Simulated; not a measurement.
## SrAlSi (P-6m2): electronic heat capacity and spin susceptibility from the density of states

All numbers below come from an electronic-structure code, DFT PBE, scalar-relativistic, plane waves, PAW.

Plane waves to 420 eV, a k mesh through Γ of 12×12×10 on the computed 3-atom cell and Gaussian smearing (0.10 eV); no spin polarisation.

Relaxed cell: P-6m2, a = 4.269 Å, b = 4.269 Å, c = 4.741 Å, α = 90.00°, β = 90.00°, γ = 120.00°, 3 atoms in the primitive cell. Whether it is the stable form of this composition wasn't checked.

The density of states at the Fermi level is 1.340 states/eV in the cell of 3 atoms (1 formula unit; both spins, tetrahedra on a 18×18×15 mesh).

What Sommerfeld coefficient and Pauli susceptibility does this give?

Per formula unit N(E_F) = 1.340 states/eV. γ = (π²/3) k_B² N(E_F) N_A = 2.357 mJ/(mol K²) per state/eV, so γ = 3.2 mJ/(mol K²), a mole of formula units. χ_P = μ_B² N(E_F) N_A = 3.23×10⁻⁵ emu/mol per state/eV gives 4.3×10⁻⁵ emu/mol. This is the bare band result: a measured γ of the same phase is as a rule larger by a factor 1 + λ from phonons and spin fluctuations, the spin part of χ is larger by the Stoner factor, and a measured χ also holds orbital and core terms. N(E_F) at one energy is sensitive to the mesh where the density of states has sharp peaks.

The PBE single point behind this (3 atoms in its input) took 61 s on one thread (processor not recorded). The program was a development build.
